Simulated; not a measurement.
Input deck for the program, then the block of the output on the nuclei.

The cell is a Materials Project structure (computed, not necessarily an observed phase), taken as it stands.

```yaml
crystal:
  lattice:
    - [6.2823363182, 0.0, 0.0]
    - [0.0, 6.56705088, 0.0]
    - [-6.0544918265, 0.0, 8.9185205542]
  atoms:
    - { symbol: K, position: [0.27629635, 0.05631752, 0.75685009] }
    - { symbol: K, position: [0.72370365, 0.55631752, 0.74314991] }
    - { symbol: K, position: [0.72370365, 0.94368248, 0.24314991] }
    - { symbol: K, position: [0.27629635, 0.44368248, 0.25685009] }
    - { symbol: K, position: [0.5, 0.0, 0.5] }
    - { symbol: K, position: [0.5, 0.5, 0.0] }
    - { symbol: "Y", position: [0.0, 0.5, 0.5] }
    - { symbol: "Y", position: [0.0, 0.0, 0.0] }
    - { symbol: F, position: [0.10556669, 0.06336328, 0.22587554] }
    - { symbol: F, position: [0.89443331, 0.56336328, 0.27412446] }
    - { symbol: F, position: [0.89443331, 0.93663672, 0.77412446] }
    - { symbol: F, position: [0.10556669, 0.43663672, 0.72587554] }
    - { symbol: F, position: [0.75202756, 0.26818671, 0.92350028] }
    - { symbol: F, position: [0.24797244, 0.76818671, 0.57649972] }
    - { symbol: F, position: [0.24797244, 0.73181329, 0.07649972] }
    - { symbol: F, position: [0.75202756, 0.23181329, 0.42350028] }
    - { symbol: F, position: [0.66954886, 0.67755286, 0.45011677] }
    - { symbol: F, position: [0.33045114, 0.17755286, 0.04988323] }
    - { symbol: F, position: [0.33045114, 0.32244714, 0.54988323] }
    - { symbol: F, position: [0.66954886, 0.82244714, 0.95011677] }
kpoints:
  mp_grid: { grid: [5, 4, 3] }
scf:
  occupations: { method: fermi_dirac, width: 0.02 }
hamiltonian:
  xc: r2scan
  pseudopotentials: { kind: paw }
output:
  forces: true
  stress: true
  populations: true
  efg: { quadrupole_moments_barn: { K: 0.0603 }, contact_densities: true }
```

```sh
dft run input.yaml --threads 1 --pin off --max-ram 2560MiB --backend cpu --events-out ev --progress --plain --runs-dir out
```

Of the output, the block on the nuclei alone is shown; the set-up, the SCF iterations, energies, forces and stress are cut. One atom of each set with nearly equal values is shown.

```
--- PAW observables at the nuclei: V_zz in 10²¹ V/m², potentials from the cell's mean, atoms counted from 1 ---
  atom   1  K  V_zz =    -1.574544   η = 0.9215   by run symmetry: allowed   C_q = -2.2958 MHz
            electrostatic potential = -2063.781494 V   contact ρ = 34722.680806 e/Å³
  atom   5  K  V_zz =    -1.345621   η = 0.1379   by run symmetry: allowed   C_q = -1.9620 MHz
            electrostatic potential = -2064.302769 V   contact ρ = 34722.883186 e/Å³
  atom   7  Y  V_zz =    +2.326145   η = 0.3750   by run symmetry: allowed
            electrostatic potential = -5709.529131 V   contact ρ = 443559.035289 e/Å³
  atom   9  F  V_zz =    +0.661133   η = 0.4496   by run symmetry: allowed
            electrostatic potential = -736.285365 V   contact ρ = 3119.872668 e/Å³
  atom  13  F  V_zz =    -0.832744   η = 0.7813   by run symmetry: allowed
            electrostatic potential = -736.304189 V   contact ρ = 3119.891787 e/Å³
  atom  17  F  V_zz =    -0.739296   η = 0.3079   by run symmetry: allowed
            electrostatic potential = -736.240999 V   contact ρ = 3119.912596 e/Å³
```

Hardware: 1 thread of Arm Neoverse V1 (aarch64; 8 cores open to the job, memory cap 2.5 GiB, no GPU), a shared host with a load of 0.5 a core. Wall time 2.9 min, CPU time 2.9 min, peak memory 1.7 GiB.

Without spin–orbit coupling (the program notes it for Y) the gradients can shift by some per cent, and by up to a factor of two, as the program warns.
